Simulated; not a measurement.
## H in NbPd$_{2}$

All numbers below come from an electronic-structure code, DFT r2SCAN, scalar-relativistic, plane waves, PAW.

Settings: cutoff 500 eV, Γ-centred mesh 16×16×16 on the computed 3-atom cell, Gaussian smearing of 0.10 eV; no spin polarisation for the host; each changed cell takes a mesh and smearing chosen by its own gap and starts from the host's moments or customary ones, or runs without spin. Cells and atoms are relaxed to the nearest stationary point that keeps the symmetry of their start (forces under 0.02 to 0.04 eV/Å, stress under 0.1 to 0.2 GPa); energies are at zero smearing, without zero-point or thermal terms.

Relaxed host (gap on the mesh 0 eV):

```xyz
3
Lattice="-1.4146 1.9642 4.2048 1.4146 -1.9642 4.2048 1.4146 1.9642 -4.2048" Properties=species:S:1:pos:R:3 pbc="T T T"
Nb    0.0000    0.0000    0.0000
Pd    0.0000    0.0000    5.6042
Pd    0.0000    0.0000    2.8055
```

Cases: (1) 2 H in a 1×1×1 repeat of the cell, at (0.806 0.306 0.500), (0.194 0.694 0.500) in fractions of that repeat, 1.84 Å from the nearest atom of the relaxed host; (2) 1 H in a 1×1×1 repeat of the cell, at (0.500 0.000 0.500) in fractions of that repeat, 1.96 Å from the nearest atom of the relaxed host.

Question: Give the energy per H taken from half an H2 molecule (negative: uptake is favourable), the swelling and the final surroundings.

Answer:
```
case formula energy per H (eV)  ΔV (%) principal strains (%) nearest host atoms of the first H  gap (eV)
   1  NbH2Pd2               0.14   +10.7         +4.5 +3.8 +2.0               6 (NbPd) from 2.04 Å         0
   2   NbHPd2               0.21    +4.9          +5.9 0.0 -0.9               6 (NbPd) from 2.00 Å         0
```

Each ion keeps what symmetry its start has, so a lower place off a symmetric site can be missed, above all for H.

Relaxed structure of case 1, the lowest per ion:

```
Nb Pd H
1.0
    -1.46874    2.05273    4.29014
     1.46874   -2.05273    4.29014
     1.46874    2.05273   -4.29014
Nb Pd H
1 2 2
Direct
  0.00000 0.00000 0.00000
  0.66301 0.66301 0.00000
  0.33699 0.33699 0.00000
  0.83573 0.33573 0.50000
  0.16427 0.66427 0.50000
```

Cost: 3 runs of about 16 core-minutes in all, on Arm Neoverse V1 (shared hosts).